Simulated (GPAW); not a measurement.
Write an ASE script for GPAW 26.7.0 that does the following.

| Property | Result |
| --- | --- |
| Task | equation of state |
| Functional | RPBE |
| Potentials or basis | the program's PAW data sets (release 1.2.1) made for this functional |
| Cutoff | 800 eV |
| Basis | pw |
| k mesh | 5 × 5 × 5 |
| Occupations | fermi-dirac, width 0.05 eV |
| Spin | no spin polarisation |
| Maxiter | 150 |
| Eos scales | [0.94, 0.96, 0.98, 1.0, 1.02, 1.04, 1.06] |

The system is Cu2O (Cuprite).

```
Cu O
1.0
     4.26000    0.00000    0.00000
     0.00000    4.26000    0.00000
     0.00000    0.00000    4.26000
Cu O
4 2
Direct
  0.75000 0.25000 0.75000
  0.25000 0.75000 0.75000
  0.25000 0.25000 0.25000
  0.75000 0.75000 0.25000
  0.50000 0.50000 0.50000
  0.00000 0.00000 0.00000
```

The input as run:

run.py

```python
from ase.eos import EquationOfState
from ase.io import Trajectory
from ase.spacegroup import crystal
from ase.units import GPa
from gpaw import GPAW, PW

# Cu 4b
# O 2a
atoms = crystal(['Cu', 'O'],
                basis=[[0.75, 0.25, 0.75],
                       [0.5, 0.5, 0.5]],
                spacegroup=224, setting=1,  # Pn-3m
                cellpar=[4.26, 4.26, 4.26, 90.0, 90.0, 90.0],
                primitive_cell=True)

traj = Trajectory('eos.traj', 'w')
volumes, energies = [], []
for x in [0.94, 0.96, 0.98, 1.0, 1.02, 1.04, 1.06]:
    a = atoms.copy()
    a.set_cell(atoms.cell * x**(1 / 3), scale_atoms=True)
    calc = GPAW(mode=PW(800),
                xc='RPBE',
                kpts={'size': (5, 5, 5), 'gamma': True},
                occupations={'name': 'fermi-dirac', 'width': 0.05},
                nbands=51,
                convergence={'density': 1e-05, 'energy': 1e-05},
                maxiter=150,
                txt=f'eos-{x:.2f}.txt')
    a.calc = calc
    energies.append(a.get_potential_energy(force_consistent=True))
    volumes.append(a.get_volume())
    p = -a.get_stress()[:3].mean() / GPa
    calc.write(f'eos-{x:.2f}.gpw')
    traj.write(a)
    print(f'{x:.2f} {volumes[-1]:10.4f} A^3 {energies[-1]:14.6f} eV {p:9.3f} GPa', flush=True)

v0, e0, B = EquationOfState(volumes, energies, eos='birchmurnaghan').fit()
print(f'V0 = {v0:.4f} A^3, E0 = {e0:.6f} eV, B0 = {B / GPa:.2f} GPa')
```

Potentials or basis: the program's PAW data sets (release 1.2.1) made for this functional, pw.

Command:

```sh
$ OMP_NUM_THREADS=1 python run.py
```

It gave:

```yaml
Equilibrium_volume: "14.10 Å³/atom (rough: see the caveat)"
Bulk_modulus: 97 GPa (rough)
```

Caveat: with these Cu and Au data sets, volumes or pressures lay over 1.5 % or 2 GPa off other programs in two to four cells of ten; the minimum lies near or beyond the end of the volumes run; the run has no spin polarisation.

It took 5.7 min on 1 thread of Arm Neoverse V1, with other jobs on the host, peak memory 0.36 GiB.
